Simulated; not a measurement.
**LaPd₃S₄ — 105Pd nuclear quadrupole resonance**

Cell: a Materials Project structure (computed, not necessarily an observed phase).

Space group Pm-3n (No. 223); a = 6.7650 Å.

```csv
site,Wyckoff,site symmetry,x,y,z
La,2a,m-3.,0.5000,0.5000,0.5000
Pd,6c,-4m.2,0.7500,0.0000,0.5000
S,8e,.32,0.7500,0.2500,0.2500
```

One atom of each set is listed.

All values are calculated (DFT, r2SCAN, plane waves and PAW, scalar-relativistic, 500 eV cutoff, Γ-centred 5×5×5 k-points, Fermi–Dirac smearing 0.05 eV), not measured.

105Pd: I = 5/2, Q = 660.0 mb (year-2017 value). Static lattice, zero field.

(1) The simulated lines lie at 4.50, 9.00 MHz. What are |C_Q|, η and |V_zz| at Pd?

## Answers

(1) For I = 5/2 and η = 0 the lines are 3|C_Q|/20 and twice that; η pulls their ratio below 2. Here |C_Q| = 30.0 MHz, η = 0.00 and |V_zz| = 1.88 × 10²¹ V/m². The calculation gives V_zz negative; the lines don't show the sign. The site has 4 S at 2.39 Å.

An axis of threefold or higher order runs through Pd, so V_zz lies along it and η is zero.

The run finds no gap above 0.1 eV (a metal, or nearly one), so the gradients can move by 10 % or more with the k-mesh. Without spin–orbit coupling (the program notes it for Pd) the gradients can shift by some per cent, and by up to a factor of two, as the program warns. With these PAW files V_zz is typically within 2 to 3 % of all-electron values, but misses above 10 % occur on Pd.

The run took 28 s of wall time (28 s of CPU time) and 1.3 GiB at its peak, on 1 thread of AMD EPYC 9R45 96-Core Processor (Zen 5) (x86_64; 44 cores open to the job, memory cap 2.5 GiB, no GPU), a shared host with a load of 0.7 a core.
